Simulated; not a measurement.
Ba2ZnWO6, a database entry at a rescaled volume

```
CELL_PARAMETERS angstrom
0.00000 4.11399 4.11399
4.11399 0.00000 4.11399
4.11399 4.11399 0.00000
ATOMIC_POSITIONS crystal
W 0.00000 0.00000 0.00000
Ba 0.25000 0.25000 0.25000
Ba 0.75000 0.75000 0.75000
Zn 0.50000 0.50000 0.50000
O 0.77600 0.22400 0.22400
O 0.22400 0.77600 0.22400
O 0.22400 0.77600 0.77600
O 0.77600 0.22400 0.77600
O 0.22400 0.22400 0.77600
O 0.77600 0.77600 0.22400
```

Level: PBE, no spin polarisation; 420 eV; 6×6×6 Γ-centred mesh; cold occupations (width 0.0227 eV); the program, fixed geometry.

Question: What does the stress say?

Answer: The pressure is 11.4 GPa (compression positive), so with the atoms held at these fractions the cell would first expand; the forces are large, so a full relaxation may end otherwise.

Question: Metal or insulator? Give the gap.

Answer: The gap is 3.56 eV, indirect (the least direct gap found is 3.61 eV).

Question: What do density and ELF say about some of the short contacts?

Answer: W–O at 1.84 Å: least valence density 1.26 e/Å³ and ELF 0.28 there. Zn–O at 2.27 Å: least valence density 0.31 e/Å³ and ELF 0.12 there. Ba–O at 2.92 Å: least valence density 0.14 e/Å³ and ELF 0.08 there, a closed-shell (ionic or weak) contact. Both are smooth PAW fields, read partly inside the augmentation spheres.

Question: How is the charge shared?

Answer: Bader charges in e: Ba +1.58, Zn +1.27, W +3.08, O -1.25. In the mean W gives up most and O takes most.

Question: What is the formation energy?

Answer: -2.32 eV an atom against the elements' usual phases (free molecules for gases, crystals otherwise, with no correction for O₂ or N₂), so it is bound against them; other compounds may still compete. Relaxing would lower it.

Question: Which atom feels the largest force, and which way?

Answer: The largest is on O9 (and as large on other atoms): 4.30 eV/Å, components (0.00, 0.00, 4.30). It makes 180° with the line to a nearest neighbour, W1 at 1.84 Å, pointing away from it.

Question: Which orbitals make up the band edges?

Answer: Within 0.7 eV of the edges, the states project mainly on O p (95 %) below the gap and on W d (45 %) and O p (23 %) above it.

Origin: a database entry at a rescaled volume. Caveats: no spin-orbit coupling, which can shift this gap by tenths of an eV; forces this large suggest misplaced atoms in the database entry; atoms or cell far from equilibrium.

Timing: the run behind this (10 atoms in its input) took 2 min of wall time on one thread (processor not recorded). The program was a development build.
